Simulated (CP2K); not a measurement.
GaP:

```xyz
4
Lattice="3.8417 0.0000 0.0000 -1.9209 3.3270 0.0000 0.0000 0.0000 6.3329" Properties=species:S:1:pos:R:3 pbc="T T T"
Ga    0.0000    2.2180    0.0003
Ga    1.9209    1.1090    3.1668
P     0.0000    2.2180    2.3682
P     1.9209    1.1090    5.5346
```

Measurements of this composition are mostly on another form, of space group No. 216.

Program: CP2K 2026.2. Alike in all runs: task band structure; no spin polarisation; cell as given; k mesh 8 × 8 × 4.

Order these runs on this cell by their band gap on the k mesh, lowest first.
A. level r2SCAN; potentials or basis POTENTIAL_UZH Ga GTH-SCAN-q13, P GTH-SCAN-q5; TZVP-MOLOPT-SCAN-GTH basis; smearing fermi-dirac 0.0259 eV; EPS_DEFAULT 1.0E-9; CUTOFF of the grids 675 Ry
B. level LDA; potentials or basis GTH_POTENTIALS Ga GTH-PADE-q13, P GTH-PADE-q5; TZVP-MOLOPT-PBE-GTH basis; smearing fermi-dirac 0.05 eV; EPS_DEFAULT 1.0E-10; CUTOFF of the grids 450 Ry
C. level TB-mBJ; potentials or basis POTENTIAL_UZH Ga GTH-PBE-q13, P GTH-PBE-q5; TZVP-MOLOPT-PBE-GTH basis; smearing fermi-dirac 0.05 eV; EPS_DEFAULT 1.0E-9; CUTOFF of the grids 675 Ry

B (1.19 eV), C (1.50 eV), A (1.69 eV).

Caveats: the basis of atomic orbitals isn't converged, which shifts pressures, moduli and gaps; this is a model potential without an energy functional, so only levels have meaning (some runs).

Runs at the PBE level aren't shown here.

Wall-clock times with 4 atoms in the input: LDA band structure, 73 s; r2SCAN band structure, 2.6 min; TB-mBJ band structure, 3.2 min. They ran on 2 threads of Arm Neoverse N1. Launch command: `OMP_NUM_THREADS=2 cp2k.psmp -i gap_bands.inp -o gap_bands.out`. The times give a sense of scale, and aren't a controlled comparison. The hosts were shared with other jobs.
